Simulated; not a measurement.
A decomposition energy, worked out: YSi2

Computed with DFT PBE, scalar-relativistic, plane waves, PAW. All cells share a 420 eV cutoff and Γ-centred k meshes spaced at most about 0.3 Å⁻¹ (about 0.25 or finer for metals, 2π included). No spin polarisation.

Energies over the elements count from the elements' standard structures at the same level, with no fitted energy shifts.

These are static total energies at zero pressure.

A trial structure of YSi2 (reached from: YSi2 type (P6/mmm) distorted into a subgroup, changed on relaxing; relaxed: space group P6/mmm (No. 191), a = 4.099 Å, c = 3.964 Å) has a formation energy of -0.537 eV/atom. It holds Si–Si nets (shortest 2.37 Å). At its composition the lowest mixture among the elements and 5 reference phases computed alike (others may be missing) consists of these:

| phase | source | ΔE_f (eV/atom) |
| --- | --- | --- |
| Si (solid) | element | -0.001 |
| YSi (Cmcm) | Materials Project | -0.861 |

The lowest database cell of Si (-0.001) lies slightly below the reference, hence the non-zero entry.

Problem. Write the balanced decomposition and find its energy per atom, per formula unit and per mole of formula units.

Solution. Balancing Y and Si gives YSi2 → Si + YSi. The left side holds 3 atoms, and the products take 1/3 (Si) and 2/3 (YSi) of them. The mixture therefore lies at 1/3 × (-0.001) + 2/3 × (-0.861) = -0.574 eV/atom. The reaction energy is -0.574 − (-0.537) = -0.037 eV/atom. Times 3 atoms that is -0.111 eV per YSi2, and times 96.485 it is -11 kJ per mole of YSi2. Decomposition is downhill, so the trial structure is unstable against this mixture.
